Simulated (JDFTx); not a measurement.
## AlAs under changes of volume

One of the cells (22.675 Å³/atom); the others are scaled copies at fixed shape and fractional positions:

```
CELL_PARAMETERS angstrom
0.00000 2.83040 2.83040
2.83040 0.00000 2.83040
2.83040 2.83040 0.00000
ATOMIC_POSITIONS crystal
As 0.75000 0.75000 0.75000
Al 0.00000 0.00000 0.00000
```

* Program: JDFTx 1.7.0 (patched build)
* Functional: PBEsol
* Potentials or basis: PseudoDojo-SR-PBEsol-0.4.1-standard with smoothed tails
* Cutoff: 1143 eV
* Density cutoff: 9143 eV
* k mesh: 8 × 8 × 8
* Occupations: fermi-dirac, width 0.05 eV
* Spin: no spin polarisation

```csv
volume (Å³/atom),energy over the lowest point (meV/atom),pressure (GPa),gap on the mesh (eV)
21.314,25.49,5.7,1.21
21.768,11.99,3.8,1.25
22.221,3.66,2.1,1.29
22.675,0.00,0.5,1.33
23.128,0.55,-0.9,1.36
23.582,?,?,?
24.035,12.63,-3.3,1.42
```

What does the run at 23.582 Å³/atom give?

Energy over the lowest point 4.88 meV/atom; pressure -2.2 GPa; gap on the mesh 1.39 eV.

Worked out: A Birch-Murnaghan fit of order 3 (a polynomial in V^(-2/3)) to the other rows has its minimum at 22.84 Å³/atom with B0 = V·E''(V) = 72 GPa and B' = 4.2. It gives 4.88 meV/atom at 23.582 Å³/atom, against the run's 4.88, and -dE/dV = -2.2 GPa, against -2.2. A straight line through the other rows of the gap, of slope 1.76 eV per unit of ln V, gives 1.39 eV, against the run's 1.39.

Energies are extrapolated to zero smearing.

A mesh can miss the band edges. Spin-orbit coupling on As is left out.

Run times: 7 timed runs behind this (PBEsol equation of state; inputs of 2 atoms) needed 43 to 48 s of wall time each (median 44 s), on one thread of Intel Xeon 6975P-C (Granite Rapids). Launch command: `jdftx -c 1 -i AlAs.in -o AlAs.out`. The hosts were shared with other jobs, which can slow a run.
